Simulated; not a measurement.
# WO3: enthalpy against pressure

WO3, P6/mmm, a = 7.443 Å, c = 3.827 Å. This isn't the usual stable structure of the compound. The program: PBE+U, PAW, 420 eV, Γ-centred 6×6×8 mesh on 12 atoms, Gaussian smearing 0.02 eV; U_eff W 6.20 eV; no spin polarisation. Cell and atoms are relaxed at each pressure, and no other structure is tried, so the rows at high pressure may lie past a change of phase. y is the enthalpy over the state at zero pressure; there V0 = 15.303 Å³/atom. The pressures are the targets, met within 0.05 GPa.

```
P (GPa) y (eV/atom)
   -3.0            ?
    0.0       0.0000
    3.0       0.2842
    8.0       0.7479
   15.0       1.3785
   30.0       2.6665
```

Task: Fit y = c1 P + c2 P² + c3 P³ to the other rows, say what c1 and c2 mean, and predict the missing value.

Result: Least squares on the rows shown. y = 0.095466 P − 0.00025624 P² + 1.2270×10⁻⁶ P³. Since dH/dP = V, c1 is V0: 0.095466 eV/GPa × 160.2 = 15.294 Å³ against 15.303; c2 = −V0/(2B0) gives B0 = 186 GPa, where a Birch–Murnaghan fit to the volumes of the same runs (not shown) gives 177 GPa: a cubic over this range folds the higher terms into c2. At P = -3.0 the fit asked for gives -0.2887 eV/atom. The run gave -0.2890 eV/atom, so the fit is 0.0003 eV/atom too high, a small miss on the scale of the series.

Spin–orbit coupling is left out, which can shift energies with elements as heavy as these.

Run times: 12 of the runs behind this (inputs of 12 atoms) needed 30 s to 3 min of wall time each (median 72 s), on 2 threads of Intel Xeon Platinum 8375C (Ice Lake) or Intel Xeon at 2.5 GHz (Skylake/Cascade Lake). Of these: PBE+U cell relaxation, 75 s. The hosts were shared, so the times are rough. The program was a development build.
